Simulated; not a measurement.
# Al2O3: further runs on the relaxed cell

An exercise on one series of results from a longer session: the logs are not shown, and one member is left open.

Computed with an electronic-structure code (DFT PBEsol, scalar-relativistic, plane waves, PAW, unless a step's input says otherwise).

1 further run of the same task is left out (set aside as unsound or not needed).

## The starting structure

It takes space group R3m (No. 160, trigonal). The conventional cell has a = 3.016 Å, b = 3.016 Å, c = 17.323 Å, α = 90.00°, β = 90.00°, γ = 120.00°. Al (site symmetry 3m) has 6 O at 1.97 to 1.99 Å as nearest neighbours. Around Al (site symmetry 3m) lie 5 O at 1.74 to 1.96 Å. O (site symmetry 3m) has 3 Al at 1.74 Å as nearest neighbours. O (site symmetry 3m) is surrounded by 4 Al at 1.93 to 1.99 Å. Around O (site symmetry 3m) lie 4 Al at 1.96 to 1.97 Å.

Coordinates:

```cif
data_structure
_symmetry_space_group_name_H-M 'P 1'
_symmetry_Int_Tables_number 1
_cell_length_a 6.0312
_cell_length_b 6.0312
_cell_length_c 6.0312
_cell_angle_alpha 28.956
_cell_angle_beta 28.956
_cell_angle_gamma 28.956
_cell_volume 45.48
loop_
_atom_site_label
_atom_site_type_symbol
_atom_site_fract_x
_atom_site_fract_y
_atom_site_fract_z
_atom_site_occupancy
Al1 Al 0.80706 0.80706 0.80706 1
Al2 Al 0.30671 0.30671 0.30671 1
O1 O 0.97180 0.97180 0.97180 1
O2 O 0.41788 0.41788 0.41788 1
O3 O 0.19354 0.19354 0.19354 1
```

It goes back to an entry of the Materials Project, which need not be the stable form.

It is the result of an earlier relaxation at this level (volume 9.10 Å³/atom; gap on the mesh: 4.07 eV).

Set-up of the first run:

input.yaml reads:

```yaml
crystal:
  lattice:
    - [1.4926051999, 0.861756014, 5.7160774699]
    - [-1.4926051999, 0.861756014, 5.7160774699]
    - [0.0, -1.7235120279, 5.7160774699]
  atoms:
    - { symbol: Al, position: [0.8070616842, 0.8070616842, 0.8070616842] }
    - { symbol: Al, position: [0.3067140361, 0.3067140361, 0.3067140361] }
    - { symbol: O, position: [0.9717964861, 0.9717964861, 0.9717964861] }
    - { symbol: O, position: [0.4178830305, 0.4178830305, 0.4178830305] }
    - { symbol: O, position: [0.193543743, 0.193543743, 0.193543743] }
basis:
  ecutwfc: 420
kpoints:
  mp_grid: { grid: [12, 12, 12] }
hamiltonian:
  xc: pbesol
scf:
  occupations: { method: gaussian, width: 0.02 }
output:
  forces: true
  stress: true
  eigenvalues: true
relax:
  adjacent_minimum: "off"
  f_tol: 0.01
  max_steps: 30
  cell: { stress_tol: 0.1, fix: [volume] }
```

On the command line:

```bash
> dft run input.yaml --threads 1 --pin off --max-ram 2560MiB --backend cpu --events-out ev --progress --plain --runs-dir out
```

Steps of the session up to this table: Volume × 0.97; Volume × 1.03; The cell scaled to 0.94 of its volume; Point at V/V0 = 1.06; Point at V/V0 = 0.91; The cell scaled to 1.10 of its volume; The cell scaled to 0.88 of its volume.

One table of the session follows, with a row left open; its other results are not shown here.

It belongs to the step «Fit of the equation of state». 

```
volume (Å³/atom)  energy above the lowest point (meV/atom)  pressure (GPa)  gap on the mesh (eV)
           8.004                                     111.4           36.39                  5.17
           8.277                                      59.3           25.11                  4.87
           8.550                                      25.0           15.43                  4.59
           8.823                                         ?               ?                     ?
           9.096                                       0.0            0.00                  4.07
           9.369                                       5.3           -6.13                  3.82
           9.641                                      20.3          -11.38                  3.59
          10.005                                      53.0          -17.18                  3.29
```

**Question.** Estimate the row for volume (Å³/atom) = 8.823.

Worked estimate for «energy above the lowest point (meV/atom)». A straight line through the neighbours (8.550, 25.0) and (9.096, 0.0) gives 25.0 + (0.0 − 25.0) × (8.823 − 8.550) / (9.096 − 8.550) = 12.5; a parabola fitted to 4 rows on both sides gives 5.9.

**Answer.** energy above the lowest point (meV/atom): 5.9; pressure (GPa): 7.13; gap on the mesh (eV): 4.33. In «energy above the lowest point (meV/atom)» the line misses by +6.6 and the parabola by 0.0.

Timing: 7 of the runs behind this (PBEsol fixed-volume relaxation; inputs of 5 atoms) took 57 to 97 s of wall time each (median 59 s), on one thread of Arm Neoverse V1. The hosts were shared with other jobs. The program was a development build.
